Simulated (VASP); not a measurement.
# BeTe: 2 changes to a working input (levels at Γ with a hybrid functional)

BeTe, F-43m (no. 216), 2 atoms in the cell. HF with LDA correlation; PAW potentials Te, Be (PBE set).

This input works:

INCAR.step1:
```
ALGO = Normal
EDIFF = 1E-5
ENCUT = 450
GGA = PE
GGA_COMPAT = False
ISIF = 2
ISMEAR = 0
KPAR = 4
LASPH = True
LCHARG = False
LREAL = False
LWAVE = True
NBANDS = 11
NELM = 150
PREC = Accurate
SIGMA = 0.02
```

INCAR.step2:
```
AEXX = 1.0
AGGAC = 0.0
ALDAC = 1.0
ALGO = Normal
EDIFF = 1E-6
ENCUT = 450
GGA = CA
GGA_COMPAT = False
HFRCUT = -1
ISIF = 2
ISMEAR = 0
ISTART = 1
KPAR = 4
LASPH = True
LCHARG = False
LHFCALC = True
LMAXFOCK = 4
LREAL = False
LWAVE = False
NBANDS = 11
NELM = 150
PREC = Accurate
PRECFOCK = Fast
SIGMA = 0.02
```

KPOINTS:
```
Automatic mesh
0
Gamma
  4 4 4
  0 0 0
```

POSCAR:
```
BeTe
1.0
    0.0000000000      2.7700000000      2.7700000000
    2.7700000000      0.0000000000      2.7700000000
    2.7700000000      2.7700000000      0.0000000000
Te Be
1 1
Direct
    0.7500000000      0.7500000000      0.7500000000
    0.0000000000      0.0000000000      0.0000000000
```

Commands (each step's output is kept before the next begins):
```
cat potpaw_PBE.64/Te/POTCAR potpaw_PBE.64/Be/POTCAR > POTCAR
cp INCAR.step1 INCAR
mpirun -np 4 vasp_std > vasp.out
cp INCAR.step2 INCAR
mpirun -np 4 vasp_std > vasp.out
```

Change A:

k mesh: 4 × 4 × 4 becomes 1 × 1 × 1.

Change B:

```
(step 2)
+ NKRED = 5
```

How does each of the changed runs end?

## Answer

- A: The run ends normally, but its results are wrong: direct gap at Γ 12.419 in place of 9.107 eV; width of the valence levels at Γ 13.831 in place of 16.873 eV. One k point for a small cell.
- B: VASP stops with «internal error in FOCK_FCC: number of k-points incorrect 0 64 5 5 5». Downsampling factor that doesn't divide the mesh.

A small cell has a large Brillouin zone, which one k point can't stand for.
NKRED thins the mesh of the exact exchange, so it has to divide the number of k points along each axis.

The working inputs serve as the yardstick here. Their own meshes and cutoffs needn't be converged.
